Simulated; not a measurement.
Input, command and steps of a relaxation.

```yaml
crystal:
  lattice:
    - [3.4049575666, 0.0, 0.0]
    - [0.0, 3.4049575666, 0.0]
    - [0.0, 0.0, 10.00056176]
  atoms:
    - { symbol: Ge, position: [0.0, 0.0, 0.5] }
    - { symbol: Ge, position: [0.5, 0.5, 0.0] }
    - { symbol: S, position: [0.0, 0.5, 0.8594469604] }
    - { symbol: S, position: [0.0, 0.5, 0.3594469604] }
    - { symbol: S, position: [0.5, 0.0, 0.6405530396] }
    - { symbol: S, position: [0.5, 0.0, 0.1405530396] }
basis:
  ecutwfc: 420
kpoints:
  mp_grid: { grid: [8, 8, 4] }
hamiltonian:
  xc: pbe
  dispersion: d3bj
scf:
  occupations: { method: gaussian, width: 0.02 }
output:
  forces: true
  stress: true
  eigenvalues: true
relax:
  adjacent_minimum: "off"
  f_tol: 0.01
  max_steps: 30
  cell: { stress_tol: 0.1, fix: [volume] }
```

```bash
dft run input.yaml --threads 1 --pin off --max-ram 2560MiB --backend cpu --events-out ev --progress --plain --runs-dir out
```

All numbers below come from an electronic-structure code, DFT PBE+D3(BJ), scalar-relativistic, plane waves, PAW.

The volume is held at 0.88 times that of the relaxed cell.

Of 4 frames 3 are shown, positions in Å and forces in eV/Å; the SCF threshold varies from step to step. Steps run on the plane waves of an earlier cell, with a Pulay correction in the pressure. The basis is chosen afresh for the last frame, the zero of the energies, and at times for earlier ones too; energy and pressure step there, also at an unchanged geometry.

```xyz
6
Lattice="3.4050 0.0000 0.0000 0.0000 3.4050 0.0000 0.0000 0.0000 10.0006" Properties=species:S:1:pos:R:3:forces:R:3 pbc="T T T" step=1 free_energy_over_end_meV_per_atom=3.00 pressure_GPa=6.95
Ge    0.0000    0.0000    5.0003    0.0000    0.0000    0.0000
Ge    1.7025    1.7025    0.0000    0.0000    0.0000    0.0000
S     0.0000    1.7025    8.5950    0.0000    0.0000   -0.3477
S     0.0000    1.7025    3.5947    0.0000    0.0000   -0.3477
S     1.7025    0.0000    6.4059    0.0000    0.0000    0.3477
S     1.7025    0.0000    1.4056    0.0000    0.0000    0.3477
6
Lattice="3.4151 0.0000 0.0000 0.0000 3.4151 0.0000 0.0000 0.0000 9.9412" Properties=species:S:1:pos:R:3:forces:R:3 pbc="T T T" step=2 free_energy_over_end_meV_per_atom=0.10 pressure_GPa=5.65
Ge    0.0000    0.0000    4.9706    0.0000    0.0000    0.0000
Ge    1.7076    1.7076    0.0000    0.0000    0.0000    0.0000
S     0.0000    1.7076    8.5193    0.0000    0.0000   -0.0227
S     0.0000    1.7076    3.5487    0.0000    0.0000   -0.0227
S     1.7076    0.0000    6.3926    0.0000    0.0000    0.0227
S     1.7076    0.0000    1.4220    0.0000    0.0000    0.0227
6
Lattice="3.4226 0.0000 0.0000 0.0000 3.4226 0.0000 0.0000 0.0000 9.8975" Properties=species:S:1:pos:R:3:forces:R:3 pbc="T T T" step=4 free_energy_over_end_meV_per_atom=0.00 pressure_GPa=5.48
Ge    0.0000    0.0000    4.9487    0.0000    0.0000    0.0000
Ge    1.7113    1.7113    0.0000    0.0000    0.0000    0.0000
S     0.0000    1.7113    8.4772    0.0000    0.0000   -0.0047
S     0.0000    1.7113    3.5284    0.0000    0.0000   -0.0047
S     1.7113    0.0000    6.3690    0.0000    0.0000    0.0047
S     1.7113    0.0000    1.4203    0.0000    0.0000    0.0047
```

It took 30 s on 1 thread of Intel(R) Xeon(R) Platinum 8488C (Sapphire Rapids), on a shared host, peak memory 0.51 GiB.